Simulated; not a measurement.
## BAsO4: strain energy, fitted

BAsO4, I-4, a = 4.439 Å, c = 6.742 Å. The structure is a COD entry; whether it is the stable form wasn't checked. The program: LDA, PAW, 420 eV, Γ-centred 6×6×4 mesh on 12 atoms, Gaussian smearing 0.02 eV; no spin polarisation. Series: uniaxial strain along a, with b, c and atoms relaxed; x is the strain in per cent. y is the free energy over the unstrained cell, V0 = 11.068 Å³/atom.

```
x (%) y (meV/atom)
 -3.0          2.67
 -2.0          1.19
 -1.0             ?
  0.0          0.00
  1.0          0.30
  2.0          1.21
  3.0          2.70
```

Question: Fit y = c2 x² + c3 x³ to the other rows, turn c2 into a modulus, and predict the missing energy.

Answer: Least squares on the rows shown. y = 0.2986 x² + 0.0006121 x³. In eV per unit strain² c2 is 2.986; this is Young's modulus along the axis (E = ½ Y V0 ε²): 2 × 2.986 × 160.2 / (11.068) = 86 GPa. Energies this small carry numerical noise of a few hundredths of a meV. At x = -1.0 the fit asked for gives 0.30 meV/atom. The run gave 0.32 meV/atom, so the fit is 0.02 meV/atom too low, a small miss on the scale of the series.

Time and hardware: 14 of the runs behind this (inputs of 12 atoms) needed 22 s to 5.9 min of wall time each (median 2.1 min), on one thread of Arm Neoverse V1 or Intel Xeon at 2.7 GHz. The hosts were shared, so the times are rough. The program was a development build.
